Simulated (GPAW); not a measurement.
TiSe2:

```
Se Ti
1.0
     3.53600    0.00000    0.00000
    -1.76800    3.06227    0.00000
     0.00000    0.00000    6.00400
Se Ti
2 1
Direct
  0.66667 0.33333 0.74480
  0.33333 0.66667 0.25520
  0.00000 0.00000 0.00000
```

Base run:

| Item | Value |
| --- | --- |
| Program | GPAW 26.7.0 |
| Functional | PBE |
| Potentials or basis | GPAW PAW data sets (gpaw-data 1.2.1) |
| Cutoff | 500 eV |
| Basis | pw |
| k mesh | 7 × 7 × 4 |
| Occupations | fermi-dirac, width 0.05 eV |
| Spin | no spin polarisation |

Its results: band gap on the k mesh none (metal or under the smearing width).

**Question.** The run is repeated on the same cell with these changes: functional from PBE to PBE0-1/3; cutoff from 500 eV to 450 eV; k mesh from 7 × 7 × 4 to 3 × 3 × 2. What comes out?

**Answer.** Band gap on the k mesh 1.48 eV, indirect (least direct gap 1.88 eV).

Several settings changed at once, so the effect can't be laid on one alone.

Caveats: some runs use coarse meshes; exact exchange converges slowly with the k mesh, and this mesh is small (some runs); an odd mesh through Γ misses points on the zone boundary, where band edges often lie (some runs).

Wall-clock times with 3 atoms in the input: PBE single point, 19 s on one thread of Arm Neoverse V1; PBE0-1/3 single point, 28 min on one thread of Arm Neoverse V2. This isn't a like-for-like benchmark. The hosts were shared, so the times are rough.
